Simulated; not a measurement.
**Ti2AlC: a fit and a missing row**

Ti2AlC, P6_3/mmc, a = 3.055 Å, c = 13.718 Å. The structure is a Materials Project entry; whether it is the stable form wasn't checked. The program: r2SCAN, PAW, 500 eV, Γ-centred 12×12×4 mesh on 8 atoms, Gaussian smearing 0.10 eV; no spin polarisation. Shape and atoms are relaxed at each volume; pressure is positive in compression.

```tsv
V (Å³/atom)	P (GPa)
12.195	24.34
12.610	16.78
13.026	10.31
13.442	4.77
13.858	0.02
14.273	-4.05
14.689	-7.50
15.243	?
```

**Question.** Take V0 = 13.858 Å³/atom, count pressures from its P0 = 0.02 GPa, fit the third-order Birch–Murnaghan form to the other rows, and predict the missing pressure.

**Answer.** With the Eulerian strain f = ½[(V0/V)^(2/3) − 1] and y = (P − P0)/[3f(1 + 2f)^(5/2)], the form is the line y = B0 + 1.5 B0 (B0′ − 4) f. Rows (f, y): 0.04448, 147.3; 0.03247, 147.0; 0.02107, 146.8; 0.01026, 146.7; -0.00974, 146.3; -0.01904, 145.1. Means f = 0.01325, y = 146.53; Σ(Δf)² = 0.002986, ΣΔfΔy = 0.08615; the slope is their ratio. y = 146.2 + 28.85 f GPa, so B0 = 146.2 GPa and B0′ = 4 + 2 × (28.85)/(3 × 146.2) = 4.13. At V = 15.243, f = -0.03077, y = 145.31 and P = -11.42 GPa. The run gave -11.33 GPa, so the fit is 0.09 GPa too low, a small miss on the scale of the series. The form still works here, 22 % of the fitted range beyond its end.

Ti2AlC stiffens under compression in a nearly standard way: B0′ = 4.13 is close to the value at which the third-order term vanishes. Squeezing the lattice raises the short-range repulsion steeply, while stretching weakens the Ti 3d–C 2p and Ti 3d–Al 3p overlap that holds it together. The softer Ti–Al contacts probably take up much of the expansion, though the pressures alone can't separate them from the Ti–C bonds.

The fit is less uniform than its small final miss suggests. The compressed rows define a gentler slope than 28.85 GPa, and much of the fitted slope comes from the most expanded row, where y falls to 145.1. The withheld pressure departs from the line in the same direction, with less tension than predicted. This suggests a softening on expansion that a single straight line doesn't capture, although a small volume-dependent error in the computed pressures could look similar. B0 is therefore better supported than the exact B0′, and the agreement doesn't justify extrapolating towards the tensile limit.

Wall-clock times with 8 atoms in the input, where recorded: r2SCAN cell relaxation, 51 s; r2SCAN fixed-volume relaxation (7 runs), 57 to 99 s each. They ran on 2 threads of Arm Neoverse V1 or Arm Neoverse V2. Launch command: `dft run input.yaml --threads 2 --pin off --max-ram 5120MiB --backend cpu --events-out ev --progress --plain --runs-dir out`. Each time covers all that its run computed. The hosts were shared with other jobs. The program was a development build.
